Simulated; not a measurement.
## SiO2 (P3_121), zone-centre modes

Method: DFT PBE, scalar-relativistic, plane waves, PAW. The runs took a 420 eV cutoff, a Γ-centred 6×6×4 mesh and Gaussian smearing (0.05 eV). No spin polarisation.

Reference structure (relaxed at this level):

```
CELL_PARAMETERS angstrom
5.02014 0.00000 0.00000
-2.51007 4.34757 0.00000
0.00000 0.00000 5.50896
ATOMIC_POSITIONS crystal
Si 0.47651 0.00000 0.33333
Si 0.00000 0.47651 0.66667
Si 0.52349 0.52349 0.00000
O 0.41446 0.25578 0.20544
O 0.74422 0.15869 0.53877
O 0.84131 0.58554 0.87211
O 0.25578 0.41446 0.79456
O 0.15869 0.74422 0.46123
O 0.58554 0.84131 0.12789
```

Harmonic modes by finite displacements of 0.02 Å, without the LO–TO term.

At this geometry, is the structure stable against these modes?

Yes: no mode is imaginary beyond 10 cm⁻¹, and only the three translations lie near zero.

List the wavenumbers in cm⁻¹.

0, 0, 0, 113, 113, 161, 246, 246, 339, 349, 373, 373, 414, 414, 431, 453, 660, 660, 747, 759, 759, 1030, 1030, 1035, 1047, 1130, 1130.

Cost: 1 run of about 6.9 core-minutes, on Intel Xeon Processor @ 2.50GHz (Skylake/Cascade Lake) (shared hosts).